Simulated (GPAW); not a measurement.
# HgTe (Coloradoite) (F-43m) in GPAW: settings compared, part 2 of 2

GPAW 26.7.0. Earlier steps stand in the parts before.

## (3) Relaxation of cell and atoms, PBEsol

File run.py:

```python
from ase import Atoms
from ase.filters import FrechetCellFilter
from ase.io import write
from ase.optimize import BFGS
from gpaw import GPAW, PW, setup_paths

setup_paths.insert(0, '.')

atoms = Atoms(['Hg', 'Te'],
              cell=[[0.0, 3.2145, 3.2145],
                    [3.2145, 0.0, 3.2145],
                    [3.2145, 3.2145, 0.0]],
              scaled_positions=[[0.0, 0.0, 0.0],
                                [0.75, 0.75, 0.75]],
              pbc=True)

calc = GPAW(mode=PW(600),
            xc='PBEsol',
            kpts={'size': (7, 7, 7), 'gamma': True},
            occupations={'name': 'fermi-dirac', 'width': 0.05},
            nbands=18,
            convergence={'density': 1e-05, 'forces': 0.0001},
            maxiter=150,
            txt='gpaw.txt')
atoms.calc = calc
opt = BFGS(FrechetCellFilter(atoms), trajectory='relax.traj', logfile='-')
done = opt.run(fmax=0.02, steps=60)
calc.write('gs.gpw')
write('result.traj', atoms)
print('Converged:', done)
print('Cell:', atoms.cell.cellpar().round(4))
print('Volume:', round(atoms.get_volume(), 4))
print(atoms.get_scaled_positions().round(5))
```

Potentials or basis: PAW data sets generated in the run's folder for this functional, pw.

On the command line:

```console
gpaw-setup -f PBEsol Hg Te
OMP_NUM_THREADS=1 python run.py
```

gpaw.txt:

```text
__  _  _
 | _ |_)|_||  |
 |__||  | ||/\| - 26.7.0

Input parameters:
  mode=PW(ecut=600.0),
  convergence={'density': 1e-05, 'forces': 0.0001},
  kpts=MonkhorstPack(size=(7, 7, 7), gamma=True),
  maxiter=150,
  nbands=18,
  occupations=Occupations(name='fermi-dirac', width=0.05),
  xc=XC(name='PBEsol')

Diagonalizing LCAO Hamiltonian
Converting LCAO to pw mode

                      Te

       Hg

Atoms  # Å, Bohr magnetons
|   | symbol |        x |        y |        z |    initial magnetic moments |
|---|--------|----------|----------|----------|-----------------------------|
| 0 |     Hg | 0.000000 | 0.000000 | 0.000000 | ( 0.0000,  0.0000,  0.0000) |
| 1 |     Te | 4.821750 | 4.821750 | 4.821750 | ( 0.0000,  0.0000,  0.0000) |

Unit cell  # Å
| periodic |        x |        y |        z |  lengths |    angles |
|----------|----------|----------|----------|----------|-----------|
|      yes | 0.000000 | 3.214500 | 3.214500 | 4.545989 | 60.000000 |
|      yes | 3.214500 | 0.000000 | 3.214500 | 4.545989 | 60.000000 |
|      yes | 3.214500 | 3.214500 | 0.000000 | 4.545989 | 60.000000 |

Number of symmetries: 24
Symmetry operations  # r_c * U_cc + t_c -> r_c
|    | kind |            matrix            |
|----|------|------------------------------|
|  0 |  E   |  1, 0, 0,  0, 1, 0,  0, 0, 1 |
|  1 |  σ   |  1, 0, 0,  0, 0, 1,  0, 1, 0 |
|  2 |  σ   |  1, 0,-1,  0, 1,-1,  0, 0,-1 |
|  3 |  C3  |  1, 0,-1,  0, 0,-1,  0, 1,-1 |
|  4 |  C3  |  1,-1, 0,  0,-1, 1,  0,-1, 0 |
|  5 |  σ   |  1,-1, 0,  0,-1, 0,  0,-1, 1 |
|  6 |  σ   |  0, 1, 0,  1, 0, 0,  0, 0, 1 |
|  7 |  C3  |  0, 1, 0,  0, 0, 1,  1, 0, 0 |
|  8 |  C2  |  0, 1,-1,  1, 0,-1,  0, 0,-1 |
|  9 |  S4  |  0, 1,-1,  0, 0,-1,  1, 0,-1 |
| 10 |  C3  |  0, 0, 1,  1, 0, 0,  0, 1, 0 |
| 11 |  σ   |  0, 0, 1,  0, 1, 0,  1, 0, 0 |
| 12 |  S4  |  0, 0,-1,  1, 0,-1,  0, 1,-1 |
| 13 |  C3  |  0, 0,-1,  0, 1,-1,  1, 0,-1 |
| 14 |  S4  |  0,-1, 1,  1,-1, 0,  0,-1, 0 |
| 15 |  C2  |  0,-1, 1,  0,-1, 0,  1,-1, 0 |
| 16 |  C3  |  0,-1, 0,  1,-1, 0,  0,-1, 1 |
| 17 |  S4  |  0,-1, 0,  0,-1, 1,  1,-1, 0 |
| 18 |  S4  | -1, 1, 0, -1, 0, 1, -1, 0, 0 |
| 19 |  C3  | -1, 1, 0, -1, 0, 0, -1, 0, 1 |
| 20 |  C3  | -1, 0, 1, -1, 1, 0, -1, 0, 0 |
| 21 |  S4  | -1, 0, 1, -1, 0, 0, -1, 1, 0 |
[... 188 lines left out ...]
No gap
No difference between direct/indirect transitions

Stress tensor  # eV/Ang^3
|         x |         y |         z |
|-----------|-----------|-----------|
| -0.010832 | -0.000000 |  0.000000 |
| -0.000000 | -0.010832 |  0.000000 |
|  0.000000 |  0.000000 | -0.010832 |

Forces  # eV/Ang
|        x |        y |       z |
|----------|----------|---------|
| -0.00000 | -0.00000 | 0.00000 |  # Hg   0
|  0.00000 | -0.00000 | 0.00000 |  # Te   1

Interpolating wave functions to new cell

                      Te

       Hg

Atoms  # Å, Bohr magnetons
|   | symbol |         x |         y |        z |    initial magnetic moments |
|---|--------|-----------|-----------|----------|-----------------------------|
| 0 |     Hg | -0.000000 | -0.000000 | 0.000000 | ( 0.0000,  0.0000,  0.0000) |
| 1 |     Te |  4.834158 |  4.834158 | 4.834158 | ( 0.0000,  0.0000,  0.0000) |

Unit cell  # Å
| periodic |        x |        y |         z |  lengths |    angles |
|----------|----------|----------|-----------|----------|-----------|
|      yes | 0.000000 | 3.222772 |  3.222772 | 4.557688 | 60.000000 |
|      yes | 3.222772 | 0.000000 |  3.222772 | 4.557688 | 60.000000 |
|      yes | 3.222772 | 3.222772 | -0.000000 | 4.557688 | 60.000000 |

Number of symmetries: 24
Symmetry operations  # r_c * U_cc + t_c -> r_c
|    | kind |            matrix            |
|----|------|------------------------------|
|  0 |  E   |  1, 0, 0,  0, 1, 0,  0, 0, 1 |
|  1 |  σ   |  1, 0, 0,  0, 0, 1,  0, 1, 0 |
|  2 |  σ   |  1, 0,-1,  0, 1,-1,  0, 0,-1 |
|  3 |  C3  |  1, 0,-1,  0, 0,-1,  0, 1,-1 |
|  4 |  C3  |  1,-1, 0,  0,-1, 1,  0,-1, 0 |
|  5 |  σ   |  1,-1, 0,  0,-1, 0,  0,-1, 1 |
|  6 |  σ   |  0, 1, 0,  1, 0, 0,  0, 0, 1 |
|  7 |  C3  |  0, 1, 0,  0, 0, 1,  1, 0, 0 |
|  8 |  C2  |  0, 1,-1,  1, 0,-1,  0, 0,-1 |
|  9 |  S4  |  0, 1,-1,  0, 0,-1,  1, 0,-1 |
| 10 |  C3  |  0, 0, 1,  1, 0, 0,  0, 1, 0 |
| 11 |  σ   |  0, 0, 1,  0, 1, 0,  1, 0, 0 |
| 12 |  S4  |  0, 0,-1,  1, 0,-1,  0, 1,-1 |
| 13 |  C3  |  0, 0,-1,  0, 1,-1,  1, 0,-1 |
| 14 |  S4  |  0,-1, 1,  1,-1, 0,  0,-1, 0 |
| 15 |  C2  |  0,-1, 1,  0,-1, 0,  1,-1, 0 |
| 16 |  C3  |  0,-1, 0,  1,-1, 0,  0,-1, 1 |
| 17 |  S4  |  0,-1, 0,  0,-1, 1,  1,-1, 0 |
| 18 |  S4  | -1, 1, 0, -1, 0, 1, -1, 0, 0 |
| 19 |  C3  | -1, 1, 0, -1, 0, 0, -1, 0, 1 |
| 20 |  C3  | -1, 0, 1, -1, 1, 0, -1, 0, 0 |
| 21 |  S4  | -1, 0, 1, -1, 0, 0, -1, 1, 0 |
[... 186 lines left out ...]
No gap
No difference between direct/indirect transitions

Stress tensor  # eV/Ang^3
|         x |         y |         z |
|-----------|-----------|-----------|
| -0.008430 |  0.000000 | -0.000000 |
|  0.000000 | -0.008430 |  0.000000 |
| -0.000000 |  0.000000 | -0.008430 |

Forces  # eV/Ang
|        x |       y |       z |
|----------|---------|---------|
| -0.00000 | 0.00000 | 0.00000 |  # Hg   0
|  0.00000 | 0.00000 | 0.00000 |  # Te   1

Interpolating wave functions to new cell

                      Te

       Hg

Atoms  # Å, Bohr magnetons
|   | symbol |         x |         y |        z |    initial magnetic moments |
|---|--------|-----------|-----------|----------|-----------------------------|
| 0 |     Hg | -0.000000 | -0.000000 | 0.000000 | ( 0.0000,  0.0000,  0.0000) |
| 1 |     Te |  4.879530 |  4.879530 | 4.879530 | ( 0.0000,  0.0000,  0.0000) |

Unit cell  # Å
| periodic |        x |        y |        z |  lengths |    angles |
|----------|----------|----------|----------|----------|-----------|
|      yes | 0.000000 | 3.253020 | 3.253020 | 4.600465 | 60.000000 |
|      yes | 3.253020 | 0.000000 | 3.253020 | 4.600465 | 60.000000 |
|      yes | 3.253020 | 3.253020 | 0.000000 | 4.600465 | 60.000000 |

Number of symmetries: 24
Symmetry operations  # r_c * U_cc + t_c -> r_c
|    | kind |            matrix            |
|----|------|------------------------------|
|  0 |  E   |  1, 0, 0,  0, 1, 0,  0, 0, 1 |
|  1 |  σ   |  1, 0, 0,  0, 0, 1,  0, 1, 0 |
|  2 |  σ   |  1, 0,-1,  0, 1,-1,  0, 0,-1 |
|  3 |  C3  |  1, 0,-1,  0, 0,-1,  0, 1,-1 |
|  4 |  C3  |  1,-1, 0,  0,-1, 1,  0,-1, 0 |
|  5 |  σ   |  1,-1, 0,  0,-1, 0,  0,-1, 1 |
|  6 |  σ   |  0, 1, 0,  1, 0, 0,  0, 0, 1 |
|  7 |  C3  |  0, 1, 0,  0, 0, 1,  1, 0, 0 |
|  8 |  C2  |  0, 1,-1,  1, 0,-1,  0, 0,-1 |
|  9 |  S4  |  0, 1,-1,  0, 0,-1,  1, 0,-1 |
| 10 |  C3  |  0, 0, 1,  1, 0, 0,  0, 1, 0 |
| 11 |  σ   |  0, 0, 1,  0, 1, 0,  1, 0, 0 |
| 12 |  S4  |  0, 0,-1,  1, 0,-1,  0, 1,-1 |
| 13 |  C3  |  0, 0,-1,  0, 1,-1,  1, 0,-1 |
| 14 |  S4  |  0,-1, 1,  1,-1, 0,  0,-1, 0 |
| 15 |  C2  |  0,-1, 1,  0,-1, 0,  1,-1, 0 |
| 16 |  C3  |  0,-1, 0,  1,-1, 0,  0,-1, 1 |
| 17 |  S4  |  0,-1, 0,  0,-1, 1,  1,-1, 0 |
| 18 |  S4  | -1, 1, 0, -1, 0, 1, -1, 0, 0 |
| 19 |  C3  | -1, 1, 0, -1, 0, 0, -1, 0, 1 |
| 20 |  C3  | -1, 0, 1, -1, 1, 0, -1, 0, 0 |
| 21 |  S4  | -1, 0, 1, -1, 0, 0, -1, 1, 0 |
[... 187 lines left out ...]
No gap
No difference between direct/indirect transitions

Stress tensor  # eV/Ang^3
|         x |         y |         z |
|-----------|-----------|-----------|
| -0.000431 | -0.000000 | -0.000000 |
| -0.000000 | -0.000431 |  0.000000 |
| -0.000000 |  0.000000 | -0.000431 |

Forces  # eV/Ang
|        x |        y |        z |
|----------|----------|----------|
| -0.00000 |  0.00000 |  0.00000 |  # Hg   0
|  0.00000 | -0.00000 | -0.00000 |  # Te   1

# Writing to gs.gpw (mode='')
```

What came out:

```yaml
Free_energy: -5.2416 eV
Relaxed_volume: 34.42 Å³/atom
Relaxed_cell: a = 4.600 Å, b = 4.600 Å, c = 4.600 Å, α = 60.00°, β = 60.00°, γ = 60.00°
Space_group_after_relaxing_to_0.05_Å: F-43m (No. 216)
Energy_gained_by_relaxing: 6.7 meV/atom
Ionic_steps: 3
Pressure_after_relaxing: 0.1 GPa
Band_gap_on_the_k_mesh: none (metal or under the smearing width)
```

The path:
```csv
step,energy change (eV),largest force (eV/Å),pressure (GPa),volume (Å³)
1,0.0000,0.0000,1.74,66.43
2,-0.0050,0.0000,1.35,66.95
3,-0.0135,0.0000,0.07,68.85
```

Final structure:
```
Hg Te
1.0
     0.00000    3.25302    3.25302
     3.25302    0.00000    3.25302
     3.25302    3.25302    0.00000
Hg Te
1 1
Cartesian
  0.0000 0.0000 0.0000
  4.8795 4.8795 4.8795
```

Levels at points of the mesh, in eV from the Fermi level:
```tsv
k point	band 9	band 10	band 11	band 12	band 13	band 14
(0.00, 0.00, 0.00)	-6.89	-0.77	-0.04	-0.04	-0.04	4.21
```

Caveat: the real-space grid changes only in steps as the cell moves. Spin-orbit coupling is left out, which matters for the levels of Hg, Te.

## (4) Relaxation of cell and atoms, PBEsol+D3

Changes to run.py since step 3:

```diff
@@ -1,2 +1,3 @@
 from ase import Atoms
+from ase.calculators.mixing import SumCalculator
 from ase.filters import FrechetCellFilter
@@ -4,2 +5,3 @@
 from ase.optimize import BFGS
+from dftd3.ase import DFTD3
 from gpaw import GPAW, PW, setup_paths
@@ -24,3 +26,3 @@
             txt='gpaw.txt')
-atoms.calc = calc
+atoms.calc = SumCalculator([calc, DFTD3(method='pbesol', damping='d3zero')])
 opt = BFGS(FrechetCellFilter(atoms), trajectory='relax.traj', logfile='-')
```

On the command line:

```console
gpaw-setup -f PBEsol Hg Te
OMP_NUM_THREADS=1 python run.py
```

It converged, with:

- Free energy: -5.7159 eV
- Relaxed volume: 33.33 Å³/atom
- Relaxed cell: a = 4.551 Å, b = 4.551 Å, c = 4.551 Å, α = 60.00°, β = 60.00°, γ = 60.00°
- Space group after relaxing (to 0.05 Å): F-43m (No. 216)
- Energy gained by relaxing: 0.1 meV/atom
- Ionic steps: 3
- Pressure after relaxing: 0.0 GPa
- Band gap on the k mesh: none (metal or under the smearing width)
- Dispersion energy per atom: -0.243 eV

The path:
```
step  energy change (eV)  largest force (eV/Å)  pressure (GPa)  volume (Å³)
   1              0.0000                0.0000            0.16        66.43
   2              0.0000                0.0000            0.12        66.48
   3             -0.0001                0.0000            0.00        66.65
```

Final structure:
```yaml
crystal:
  lattice:
    - [0.00000, 3.21806, 3.21806]
    - [3.21806, 0.00000, 3.21806]
    - [3.21806, 3.21806, 0.00000]
  atoms:
    - { symbol: Hg, position: [0.00000, 0.00000, 0.00000] }
    - { symbol: Te, position: [0.75000, 0.75000, 0.75000] }
```

Levels at points of the mesh, in eV from the Fermi level:
```tsv
k point	band 10	band 11	band 12	band 13	band 14
(0.00, 0.00, 0.00)	-0.69	-0.04	-0.04	-0.04	4.15
```

Caveat: the real-space grid changes only in steps as the cell moves; pairwise dispersion overbinds metals, which lowers pressure and volume. Spin-orbit coupling is left out, which matters for the levels of Hg, Te.
